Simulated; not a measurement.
# How much do the gradients of Sr₂H₃NO₆ depend on the method?

Cell: a refined structure from the COD, its atoms then relaxed with PBE in this cell.

Space group P-62m (No. 189); a = 6.6037, c = 3.5585 Å, γ = 120.00°.

```csv
site,Wyckoff,site symmetry,x,y,z
Sr,2c,-6..,0.6667,0.3333,0.0000
H,3g,m2m,0.3077,0.3077,0.5000
N,1a,-62m,0.0000,0.0000,0.0000
O7,3f,m2m,0.0000,0.1909,0.0000
O10,3g,m2m,0.4548,0.4548,0.5000
```

One atom of each set is listed.

First run. The numbers come from a DFT calculation (PBE, plane waves and PAW, scalar-relativistic, 420 eV cutoff, Γ-centred 4×4×6 k-points, Fermi–Dirac smearing 0.02 eV).

| site | V_zz (10²¹ V/m²) | η |
| --- | --- | --- |
| Sr | -3.82 | 0.00 |
| H | 4.41 | 0.00 |
| N | -1.33 | 0.00 |
| O7 | 21.2 | 0.81 |
| O10 | 12.86 | 0.00 |

Second run. The same atoms and settings, except that the functional is r2SCAN and the cutoff is 500 eV.

(1) Given the first result, estimate the second.

## Answers

(1) 

```csv
site,V_zz,η,change of V_zz
Sr,-3.91,0.00,-0.09
H,4.34,0.00,-0.07
N,-0.60,0.00,+0.73
O7,22.0,0.82,+0.82
O10,13.55,0.01,+0.69
```

The largest change of V_zz is on O7, from 21.2 to 22.0. In per cent, |V_zz| changes by +2 on Sr, -2 on H, -55 on N, +4 to +5 on O (all sites that start above 0.5).

Without spin–orbit coupling (the program notes it for Sr) the gradients can shift by some per cent, and by up to a factor of two, as the program warns. The entry's hydrogen positions were far off; the other atoms hardly move on relaxation.
For the second run: The largest force is 0.6 eV/Å, so the atoms aren't at the calculated equilibrium and relaxing them would move these values.

Timing: of two timed runs behind this (inputs of 12 atoms), the shorter took 38 s of wall time and the longer 54 s, on one thread of Arm Neoverse V1. Launch command: `dft run input.yaml --threads 1 --pin off --max-ram 2560MiB --backend cpu --events-out ev --progress --plain --runs-dir out`. The hosts were shared, so the times are rough. The program was a development build.
